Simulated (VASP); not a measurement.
A run of VASP 6.6.1:

File INCAR:

```
ALGO = Normal
EDIFF = 1E-8
ENCUT = 520
GGA = CA
ISIF = 2
ISMEAR = -1
LASPH = T
LCHARG = F
LEFG = T
LREAL = F
LWAVE = F
NBANDS = 16
NELM = 100
PREC = Accurate
SIGMA = 0.01
```

File KPOINTS:

```
k-points
0
Gamma
  8 8 8
```

Contents of POSCAR:

```
HgSe
1.0
    0.0000000000      3.0360000000      3.0360000000
    3.0360000000      0.0000000000      3.0360000000
    3.0360000000      3.0360000000      0.0000000000
Hg Se
1 1
Direct
    0.0000000000      0.0000000000      0.0000000000
    0.7500000000      0.7500000000      0.7500000000
```

Potentials or basis: VASP PAW LDA potentials, release 64 (Hg, Se).

Run with:

```sh
$ cat potpaw_LDA.64/Hg/POTCAR potpaw_LDA.64/Se/POTCAR > POTCAR
$ mpirun -np 1 vasp_std > vasp.out
```

Hardware: 1 thread of Intel(R) Xeon(R) Platinum 8488C (Sapphire Rapids) (shared host).

**Question.** How long does it take, and how much memory?

**Answer.** It took 17 s on 1 thread of Intel(R) Xeon(R) Platinum 8488C (Sapphire Rapids), with other jobs on the host, peak memory 0.17 GiB. Counts: scf iterations 15, k points 29.
